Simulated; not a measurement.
# GaSe under changes of volume

One of the cells (26.845 Å³/atom); the others are scaled copies at fixed shape and fractional positions:

```xyz
4
Lattice="1.8871 1.0895 8.7047 -1.8871 1.0895 8.7047 0.0000 -2.1790 8.7047" Properties=species:S:1:pos:R:3 pbc="T T T"
Se    0.0000    0.0000   15.0411
Se    0.0000    0.0000   19.7859
Ga    0.0000    0.0000   24.9008
Ga    0.0000    0.0000    1.2225
```

Measurements of this composition are mostly on another form, of space group No. 187.

```yaml
Program: an electronic-structure code
Functional: LDA
Potentials_or_basis: all-electron LAPW, scalar-relativistic
Cutoff: 302 eV (chosen from the basis error)
Basis_error_allowed: 0.002 eV/atom
k_mesh: 8 × 8 × 8
Occupations: fermi-dirac, width 0.05 eV
Spin: no spin polarisation
```

```tsv
volume (Å³/atom)	energy over the lowest point (meV/atom)	pressure (GPa)	gap on the mesh (eV)	largest force (eV/Å)
25.235	1.79	1.2	1.39	0.373
25.772	0.00	-0.1	1.29	0.192
26.308	?	?	?	?
26.845	8.10	-2.2	1.11	0.138
27.382	17.15	-3.1	1.03	0.282
27.919	29.05	-3.9	0.96	0.415
28.456	43.48	-4.7	0.89	0.538
```

What does the run at 26.308 Å³/atom give?

Energy over the lowest point 2.25 meV/atom; pressure -1.2 GPa; gap on the mesh 1.20 eV; largest force 0.063 eV/Å.

Worked out: A Birch-Murnaghan fit of order 3 (a polynomial in V^(-2/3)) to the other rows has its minimum at 25.73 Å³/atom with B0 = V·E''(V) = 58 GPa and B' = 4.6 at fixed shape and positions, which overstates the stiffness. It gives 2.25 meV/atom at 26.308 Å³/atom, against the run's 2.25, and -dE/dV = -1.2 GPa, against -1.2. 

Energies are extrapolated to zero smearing.

A mesh can miss the band edges. Spin-orbit coupling on Ga, Se is left out.

Timing: 7 timed runs behind this (LDA single point; inputs of 4 atoms) took 1.8 to 2 min of wall time each (median 1.9 min), on 2 threads of Arm Neoverse V1. Launch command: `dft run input.yaml --threads 2 --pin off --max-ram 6144MiB --backend cpu --events-out ev --progress --plain --runs-dir out`. The hosts were shared, and the program was a development build.
